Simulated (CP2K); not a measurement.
The system is PbO (Litharge).

```
Pb O
1.0
     3.99000    0.00000    0.00000
     0.00000    3.99000    0.00000
     0.00000    0.00000    5.01000
Pb O
2 2
Direct
  0.50000 0.00000 0.76000
  0.00000 0.50000 0.24000
  0.50000 0.50000 0.00000
  0.00000 0.00000 0.00000
```

Program: CP2K 2026.2. Alike in all runs: no spin polarisation; cell as given; k mesh 7 × 7 × 6; smearing fermi-dirac 0.05 eV.

**Question.** Order these runs on this cell by their pressure, lowest first.
A. level LDA; potentials or basis GTH_POTENTIALS Pb GTH-PADE-q4, O GTH-PADE-q6; TZVP-MOLOPT-PBE-GTH basis; EPS_DEFAULT 1.0E-9; NGRIDS 4; points a segment of the path (NPOINTS) 6; bands added on the path 2; CUTOFF of the grids 600 Ry
B. level r2SCAN; potentials or basis POTENTIAL_UZH Pb GTH-SCAN-q4, O GTH-SCAN-q6; TZVP-MOLOPT-SCAN-GTH basis; EPS_DEFAULT 1.0E-9; NGRIDS 4; points a segment of the path (NPOINTS) 8; bands added on the path 2; CUTOFF of the grids 850 Ry
C. level PBE; potentials or basis POTENTIAL_UZH Pb GTH-PBE-q4, O GTH-PBE-q6; TZVP-MOLOPT-PBE-GTH basis; EPS_DEFAULT 1.0E-10; NGRIDS 5; CUTOFF of the grids 600 Ry

**Answer.** A (-4.8 GPa), B (-0.6 GPa), C (5.0 GPa).

Caveats: the basis of atomic orbitals isn't converged, which shifts pressures, moduli and gaps.

Not every run made on this cell is shown here.

Wall time of the runs with 4 atoms in the input: PBE single point, 22 s on one thread of Arm Neoverse V2; LDA band structure, 27 s on 2 threads of Arm Neoverse N1; r2SCAN band structure, 48 s on 2 threads of Arm Neoverse N1. Launch command of the longest: `OMP_NUM_THREADS=2 cp2k.psmp -i pbo_bands.inp -o pbo_bands.out`. Each time covers all that its run computed. The hosts were shared, so the times are rough.
